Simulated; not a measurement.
# InCo3N (Pm-3m): reference runs, part 2 of 2

**3. Single point, PBE, collinear spin, ferromagnetic start (atoms moved at random, drawn with an rms of 0.05 Å)**

input.yaml

```yaml
crystal:
  lattice:
    - [3.8271013967, 0.0, 0.0]
    - [0.0, 3.8271013967, 0.0]
    - [0.0, 0.0, 3.8271013967]
  atoms:
    - { symbol: In, position: [-0.002892, 0.003217, -0.012267] }
    - { symbol: Co, position: [0.000666, 0.499747, 0.493146], spin: 2.0 }
    - { symbol: Co, position: [0.506616, -0.0094, 0.511455], spin: 2.0 }
    - { symbol: Co, position: [0.48579, 0.492922, -0.008501], spin: 2.0 }
    - { symbol: "N", position: [0.492752, 0.509337, 0.504975] }
hamiltonian:
  xc: pbe
  pseudopotentials: { kind: paw }
magnetization:
  spin_polarized: true
kpoints:
  mp_grid: { grid: [7, 7, 7] }
scf:
  occupations: { method: fermi_dirac, width: 0.05 }
output:
  forces: true
  stress: true
  eigenvalues: true
```

Potentials or basis: built-in PAW.

On the command line:

```bash
> dft run input.yaml --threads 2 --pin off --max-ram 5120MiB --backend cpu --events-out ev --progress --plain --runs-dir out
```

Standard output:

```text
Warning: RAYON_NUM_THREADS=2 ignored (pool sized by the plan → 2); use --threads N
Engine: dft, aarch64-unknown-linux-gnu
Pseudopotentials: kind: paw
Pseudopotential: In, paw, valence charge 13, recommended cutoff 420 eV (normal), In.paw
Pseudopotential: Co, paw, valence charge 17, recommended cutoff 420 eV (normal), Co.paw
Pseudopotential: N, paw, valence charge 5, recommended cutoff 420 eV (normal), N.paw
Functional definition: PBE
  parameter kappa = 0.804
  parameter beta = 0.06672455060314922
  exchange = pbe_x(kappa = kappa, mu = beta*pi^2/3)
  correlation = pbe_c(beta = beta)
Crystal: 5 atoms, lattice volume = 56.054 Å³
Basis set: ecut = 420 eV, 1045 PW (Γ), exchange–correlation on 54×54×54 points (8 copies of the dense FFT grid, shifted against one another)
Bands: 45, of which v1, the nominal top of the filled ones, is band 35 counted from 1 (34 counted from 0)
Symmetry: 1 space group operations
Space group: P1 (ITA 1), of the structure as read, at distance tolerance 3.8e-5 Å
Magnetic group: BNS 1.1 (UNI 1), of the structure as read, at distance tolerance 3.8e-5 Å
k-points: 172 of 343 (time reversal used)
Non-local potential: In, projectors of the file, l = 0: 2, l = 1: 2, l = 2: 2, l = 3: 2
Non-local potential: Co, projectors of the file, l = 0: 3, l = 1: 2, l = 2: 3, l = 3: 1
Non-local potential: N, projectors of the file, l = 0: 2, l = 1: 2, l = 2: 1
PAW form: soft (Blöchl's): semilocal exchange-correlation on the pseudo side does not see the compensation charge
PAW one-centre angular grid: In, 590 points (default); XC on 64 Gauss nodes
PAW one-centre angular grid: Co, 590 points (default); XC on 64 Gauss nodes
PAW one-centre angular grid: N, 110 points (default); XC on 64 Gauss nodes
Initial density: superposition of atomic densities (chi_scale 0.1, normalization cell, long waves kept (reshape's long-wave potential 0.01 eV rms))
Starting moments: Σ|m| = 6 μB on 3 of 5 sites
Initial wavefunctions: pseudopotential atomic-orbital guess
Functional: x = pbe(κ = 0.804, μ = 0.2195149727645171), c = pbe(β = 0.06672455060314922)
iter 1 solved again at ethr=1.45e-3 eV; its pass at ethr=3.10e-3 eV (dr2=1.00e0 eV) is discarded
SCF iter   1: F=—  HF=-21354.609411 eV  |F-HF|=—  |Δ(HF+E_count)|=         —  Δρ=9.40e-2 (↑6.90e-2 ↓9.40e-2)  dr2=9.98e-1  dr2_m=2.98e0  M=3.222 μB ∫|m|=3.594 μB  β_m=0.30  ethr=1.45e-3  ⟨swp⟩=1.1  Hψ=70953  notcnv=0
Mixer restart at iter 1: flushing history
preconditioner: auto → Kerker (q_TF=auto, 2.824 Å⁻¹)  [metal: Δε(μ)=0.001 eV  Ē_g=10.903 eV  σ=0.050 eV  W_gap=0.01  n_scr=18 (ndim 8)  ℏωp=33.3 eV  f_vac=0.000  D(μ)=3.07/eV (n_scr^D=26)]
spin=Collinear: Kerker preconditioning applied to the charge; magnetization (m = ρ↑ − ρ↓) channel mixes plain (no charge-response kernel on spin).
SCF iter   2: F=—  HF=-21356.864853 eV  |F-HF|=—  |Δ(HF+E_count)|=    2.26e0  Δρ=7.33e-2 (↑4.76e-2 ↓7.33e-2)  dr2=8.36e-1  dr2_m=1.64e0  M=3.170 μB ∫|m|=3.536 μB  β_m=0.65  ethr=1.45e-3  ⟨swp⟩=2.0  Hψ=20030  notcnv=0
SCF iter   3: F=—  HF=-21360.446299 eV  |F-HF|=—  |Δ(HF+E_count)|=    3.58e0  Δρ=1.69e-2 (↑1.69e-2 ↓1.29e-2)  dr2=1.77e-1  dr2_m=7.57e-2  M=2.803 μB ∫|m|=3.147 μB  β_m=0.76  ethr=1.21e-3  ⟨swp⟩=3.0  Hψ=34917  notcnv=0  defer=977
SCF iter   4: F=—  HF=-21360.340823 eV  |F-HF|=—  |Δ(HF+E_count)|=         —  Δρ=5.45e-3 (↑4.52e-3 ↓5.45e-3)  dr2=7.93e-2  dr2_m=1.05e-3  M=2.755 μB ∫|m|=3.080 μB  β_m=0.76  ethr=2.57e-4  ⟨swp⟩=2.7  Hψ=28677  notcnv=0  defer=1028
Mixer restart at iter 4: flushing history
SCF iter   5: F=—  HF=-21360.353263 eV  |F-HF|=—  |Δ(HF+E_count)|=   1.24e-2  Δρ=1.13e-2 (↑1.13e-2 ↓1.06e-2)  dr2=1.27e-1  dr2_m=1.49e-4  M=2.757 μB ∫|m|=3.079 μB  β_m=0.48  ethr=1.15e-4  ⟨swp⟩=2.1  Hψ=29024  notcnv=0  defer=1028
SCF iter   6: F=—  HF=-21360.339361 eV  |F-HF|=—  |Δ(HF+E_count)|=   1.39e-2  Δρ=3.92e-3 (↑3.82e-3 ↓3.92e-3)  dr2=1.67e-2  dr2_m=7.61e-5  M=2.762 μB ∫|m|=3.083 μB  β_m=0.51  ethr=1.15e-4  ⟨swp⟩=2.0  Hψ=24446  notcnv=0  defer=1018
SCF iter   7: F=—  HF=-21360.346101 eV  |F-HF|=—  |Δ(HF+E_count)|=   6.74e-3  Δρ=1.36e-3 (↑1.07e-3 ↓1.36e-3)  dr2=2.25e-3  dr2_m=2.23e-5  M=2.768 μB ∫|m|=3.089 μB  β_m=0.68  ethr=2.41e-5  ⟨swp⟩=2.0  Hψ=30065  notcnv=0  defer=1018
SCF iter   8: F=—  HF=-21360.346595 eV  |F-HF|=—  |Δ(HF+E_count)|=   4.94e-4  Δρ=1.05e-3 (↑8.90e-4 ↓1.05e-3)  dr2=1.25e-3  dr2_m=5.88e-6  M=2.770 μB ∫|m|=3.091 μB  β_m=0.56  ethr=3.27e-6  ⟨swp⟩=2.0  Hψ=29087  notcnv=0  defer=1018
SCF iter   9: F=—  HF=-21360.346486 eV  |F-HF|=—  |Δ(HF+E_count)|=   1.08e-4  Δρ=2.38e-4 (↑2.13e-4 ↓2.38e-4)  dr2=8.62e-5  dr2_m=3.28e-7  M=2.769 μB ∫|m|=3.090 μB  β_m=0.78  ethr=1.81e-6  ⟨swp⟩=2.0  Hψ=19450  notcnv=0  defer=1018
SCF iter  10: F=—  HF=-21360.346289 eV  |F-HF|=—  |Δ(HF+E_count)|=   1.97e-4  Δρ=7.16e-5 (↑5.70e-5 ↓7.16e-5)  dr2=6.16e-6  dr2_m=1.06e-7  M=2.768 μB ∫|m|=3.089 μB  β_m=0.79  ethr=1.25e-7  ⟨swp⟩=2.0  Hψ=22168  notcnv=0  defer=1018
SCF iter  11: F=—  HF=-21360.346289 eV  |F-HF|=—  |Δ(HF+E_count)|=   7.25e-7  Δρ=5.32e-5 (↑2.74e-5 ↓5.32e-5)  dr2=2.30e-6  dr2_m=1.81e-7  M=2.769 μB ∫|m|=3.089 μB  β_m=0.88  ethr=8.93e-9  ⟨swp⟩=2.1  Hψ=21147  notcnv=0  defer=1018
SCF iter  12: F=—  HF=-21360.346289 eV  |F-HF|=—  |Δ(HF+E_count)|=   7.23e-7  Δρ=4.50e-5 (↑3.12e-5 ↓4.50e-5)  dr2=1.91e-6  dr2_m=8.65e-8  M=2.769 μB ∫|m|=3.089 μB  β_m=0.70  ethr=3.33e-9  ⟨swp⟩=2.1  Hψ=21658  notcnv=0  defer=1018
SCF iter  13: F=—  HF=-21360.346289 eV  |F-HF|=—  |Δ(HF+E_count)|=   2.90e-8  Δρ=1.13e-5 (↑1.13e-5 ↓8.54e-6)  dr2=1.17e-7  dr2_m=2.28e-8  M=2.769 μB ∫|m|=3.090 μB  β_m=0.85  ethr=2.77e-9  ⟨swp⟩=2.0  Hψ=20088  notcnv=0  defer=1018
SCF iter  14: F=—  HF=-21360.346289 eV  |F-HF|=—  |Δ(HF+E_count)|=   9.49e-9  Δρ=1.21e-5 (↑7.41e-6 ↓1.21e-5)  dr2=1.26e-7  dr2_m=3.39e-9  M=2.769 μB ∫|m|=3.090 μB  β_m=0.80  ethr=1.70e-10  ⟨swp⟩=2.0  Hψ=21826  notcnv=0  defer=1018
SCF iter  15: F=—  HF=-21360.346289 eV  |F-HF|=—  |Δ(HF+E_count)|=   4.38e-9  Δρ=3.52e-6 (↑1.64e-6 ↓3.52e-6)  dr2=1.02e-8  dr2_m=8.25e-10  M=2.769 μB ∫|m|=3.090 μB  β_m=0.84  ethr=1.70e-10  ⟨swp⟩=2.0  Hψ=19309  notcnv=0  defer=1018
SCF iter  16: F=-21360.346289 eV  HF=-21360.346289 eV  |F-HF|=1.40e-8  |Δ(HF+E_count)|=  8.51e-10  Δρ=4.00e-6 (↑1.83e-6 ↓4.00e-6)  dr2=1.54e-8  dr2_m=6.96e-10  M=2.769 μB ∫|m|=3.090 μB  ethr=1.47e-11  ⟨swp⟩=7.7  Hψ=58720  notcnv=0
SCF 1 converged in 16 iterations: F = -21360.346289 eV  dr2 = 1.54e-8
SCF converged after 16 iterations
Magnetization: 2.7689 μB (35.8844 up, 33.1156 down)
Absolute magnetization: 3.0889 μB (∫|ρ↑−ρ↓|, with the PAW one-centre terms)
Spin contamination: 0.0402 ħ² per cell (⟨S²⟩ above its minimum at these occupations)
Per-site moments (μB) at R_I (Å): [(-0.02903272982787071, 1.0795007893526052), (0.8829287933687305, 0.7772178786790281), (0.8620697046797245, 0.7601439742091384), (0.8746744068853293, 0.7685810055512607), (0.10092976522760107, 0.7601439742091384)]
Free energy (F): -21360.346289 eV
Harris-Foulkes:  -21360.346289 eV  (|F-HF|=1.40e-8)
Internal energy: -21360.322994 eV  (E = F + TS)
E sigma→0 (E₀):  -21360.334642 eV
Entropy (-TS):   -0.023296 eV (-4.659 meV/atom)
Fermi energy:    17.635395 eV
--- Per-component energies (eV) ---
  E_band       = -686.107300
  E_kinetic    = 1738.593626
  E_local      = -10386.490943  (includes V_loc(G=0)·N_el)
  E_nonlocal   = 1793.351115
  E_hartree    = 4382.767761
  E_xc         = -752.040465
  E_vxc        = -791.213927  (∫ρ·V_xc dr)
  E_paw        = -8838.095252  (= ΣΔE_a)
  E_vpaw       = -1805.887830  (= ΣTr[D̂ρ^β])
  E_aug_tail   = 0.000316  (compensation charges beyond the density's cutoff)
  E_ewald      = -9298.409152
  E_smearing   = -0.023296  (= −TS)
  E_closure    = -0.000000  (closes the sum)
  Σ components = -21360.346289   (vs F -21360.346289, Δ=0.00e0)
--- Forces (eV/Å), atoms counted from 1 ---
  atom   1  In    -0.04628166    -0.16792500     0.52795936
  atom   2  Co    -0.34727204    -0.00200145    -0.07430859
  atom   3  Co    -0.22284008     0.75998434    -0.54469143
  atom   4  Co     0.31094462     0.16972152     0.66167076
  atom   5  N      0.30544420    -0.75977969    -0.57064225
  max |Σ_I F_I| component: 1.21e-5 eV/Å
--- Stress (GPa, compression-positive) ---
        4.089867       0.195028       0.252324
        0.195028       4.806447      -0.040152
        0.252324      -0.040152       4.265236
  P = ⅓ Tr σ = 4.3872 GPa (43.872 kbar)
--- Band table (eV; the first three rows and the last of 344) ---
  k-point 0 ↑: bands = ["-77.9141", "-77.8952", "-77.8927", "-41.7209", "-41.7154", "-41.7133", "-40.9731", "-40.9666", "-40.9657", "-40.9609", "-40.9557", "-40.9528", "0.0401", "2.9321", "2.9335", "3.0280", "3.0298", "3.0306", "8.6374", "12.0851", "12.0960", "12.1277", "13.9318", "13.9685", "13.9995", "14.4763", "14.4816", "16.0329", "16.0355", "16.3194", "16.3239", "16.3344", "16.6355", "16.6497", "16.6520", "16.9916", "18.8703", "20.1378", "20.1391", "20.1790", "23.2423", "23.2527", "27.0714", "28.1307", "28.1409"]
  k-point 1 ↑: bands = ["-77.9132", "-77.8960", "-77.8930", "-41.7209", "-41.7172", "-41.7105", "-40.9727", "-40.9682", "-40.9655", "-40.9613", "-40.9559", "-40.9528", "0.1247", "2.9389", "2.9603", "3.0261", "3.0285", "3.0319", "8.7226", "11.6581", "11.9937", "12.0394", "13.9548", "14.0345", "14.0719", "14.3623", "14.5906", "15.9974", "16.0316", "16.2124", "16.2288", "16.3215", "16.6353", "16.6687", "16.6811", "16.9157", "18.9473", "19.6115", "20.4463", "20.4836", "23.3069", "24.1617", "27.3081", "27.6112", "27.6411"]
  k-point 2 ↑: bands = ["-77.9109", "-77.8980", "-77.8932", "-41.7214", "-41.7180", "-41.7071", "-40.9719", "-40.9706", "-40.9663", "-40.9622", "-40.9560", "-40.9529", "0.3277", "2.9531", "3.0205", "3.0223", "3.0246", "3.0368", "8.8092", "11.1485", "11.8173", "11.8467", "13.6930", "13.9938", "14.1874", "14.2183", "14.8885", "15.7782", "15.9331", "16.0514", "16.0986", "16.2620", "16.6323", "16.6859", "16.7286", "16.7467", "19.1044", "19.2983", "21.1557", "21.1784", "23.5114", "25.6608", "25.9265", "26.6555", "26.6833"]
  k-point 171 ↓: bands = ["-76.8028", "-76.7898", "-76.7866", "-40.5868", "-40.5467", "-40.5205", "-39.9482", "-39.9399", "-39.9369", "-39.9185", "-39.9097", "-39.9039", "0.8389", "2.9811", "2.9935", "3.0141", "3.0219", "3.0775", "8.9479", "11.0754", "11.4914", "11.8187", "13.1871", "14.7106", "14.8952", "15.3786", "15.9577", "16.3743", "16.4243", "16.4755", "16.9594", "17.0630", "17.3087", "17.7947", "17.9276", "18.4511", "19.5615", "20.2062", "20.6023", "22.5565", "24.1947", "24.4712", "26.4350", "27.0180", "28.0370"]
```

Wall time 71 s (2 threads of Arm Neoverse V2, shared host); peak memory 0.83 GiB.

Results:

```
Free energy            : -21360.3463 eV
Pressure               : 4.4 GPa
Largest force          : 0.998 eV/Å
Band gap on the k mesh : none (metal or under the smearing width)
Net moment             : 2.77 μB per cell
Absolute moment        : 3.09 μB per cell
Site moments           : In -0.03; Co +0.88, +0.86, +0.87; N +0.10 μB
```

Forces on the atoms (eV/Å):
```
In  -0.046 -0.168  0.528
Co  -0.347 -0.002 -0.074
Co  -0.223  0.760 -0.545
Co   0.311  0.170  0.662
N    0.305 -0.760 -0.571
```

Stress tensor (GPa, compression positive):
```
 4.09  0.20  0.25
 0.20  4.81 -0.04
 0.25 -0.04  4.27
```

Caveat: the pressure holds a Pulay correction of +0.3 GPa for the finite cutoff.
